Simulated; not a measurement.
# Time and memory for SrBe13

```yaml
crystal:
  lattice:
    - [0.0, 5.209245874, 5.209245874]
    - [5.209245874, 0.0, 5.209245874]
    - [5.209245874, 5.209245874, 0.0]
  atoms:
    - { symbol: Sr, position: [0.25, 0.25, 0.25] }
    - { symbol: Sr, position: [0.75, 0.75, 0.75] }
    - { symbol: Be, position: [0.5, 0.5, 0.5] }
    - { symbol: Be, position: [0.0, 0.0, 0.0] }
    - { symbol: Be, position: [0.21380074, 0.78619926, 0.43486623] }
    - { symbol: Be, position: [0.93486623, 0.28619926, 0.71380074] }
    - { symbol: Be, position: [0.71380074, 0.06513377, 0.93486623] }
    - { symbol: Be, position: [0.93486623, 0.06513377, 0.28619926] }
    - { symbol: Be, position: [0.06513377, 0.93486623, 0.71380074] }
    - { symbol: Be, position: [0.06513377, 0.28619926, 0.93486623] }
    - { symbol: Be, position: [0.71380074, 0.93486623, 0.28619926] }
    - { symbol: Be, position: [0.43486623, 0.78619926, 0.56513377] }
    - { symbol: Be, position: [0.56513377, 0.78619926, 0.21380074] }
    - { symbol: Be, position: [0.78619926, 0.56513377, 0.43486623] }
    - { symbol: Be, position: [0.56513377, 0.21380074, 0.43486623] }
    - { symbol: Be, position: [0.78619926, 0.43486623, 0.21380074] }
    - { symbol: Be, position: [0.43486623, 0.21380074, 0.78619926] }
    - { symbol: Be, position: [0.21380074, 0.56513377, 0.78619926] }
    - { symbol: Be, position: [0.21380074, 0.43486623, 0.56513377] }
    - { symbol: Be, position: [0.71380074, 0.28619926, 0.06513377] }
    - { symbol: Be, position: [0.28619926, 0.93486623, 0.06513377] }
    - { symbol: Be, position: [0.28619926, 0.06513377, 0.71380074] }
    - { symbol: Be, position: [0.93486623, 0.71380074, 0.06513377] }
    - { symbol: Be, position: [0.06513377, 0.71380074, 0.28619926] }
    - { symbol: Be, position: [0.28619926, 0.71380074, 0.93486623] }
    - { symbol: Be, position: [0.43486623, 0.56513377, 0.21380074] }
    - { symbol: Be, position: [0.78619926, 0.21380074, 0.56513377] }
    - { symbol: Be, position: [0.56513377, 0.43486623, 0.78619926] }
kpoints:
  mp_grid: { grid: [6, 6, 6] }
scf:
  occupations: { method: fermi_dirac, width: 0.05 }
hamiltonian:
  xc: r2scan
  pseudopotentials: { kind: paw }
output:
  forces: true
  stress: true
  populations: true
  efg:
    quadrupole_moments_barn: { Sr: 0.305, Be: 0.05288 }
    contact_densities: true
  write_density: true
  write_potential: true
  elf: true
  volumetric_format: npy
```

```sh
dft run input.yaml --threads 1 --pin off --max-ram 2560MiB --backend cpu --events-out ev --progress --plain --runs-dir out
```

It runs on 1 thread of Arm Neoverse V2 (aarch64; 8 cores open to the job, memory cap 2.5 GiB, no GPU), a shared host with a load of 0.6 a core.

**Question.** How much time and memory should be set aside?

**Answer.** About 55 s of wall time (55 s of CPU time) and 1.3 GiB. The run holds 72 valence electrons in 64 bands, about 7239 plane waves a k-point and 16 irreducible k-points, and took 8 SCF iterations. Times on a shared host vary by tens of per cent.
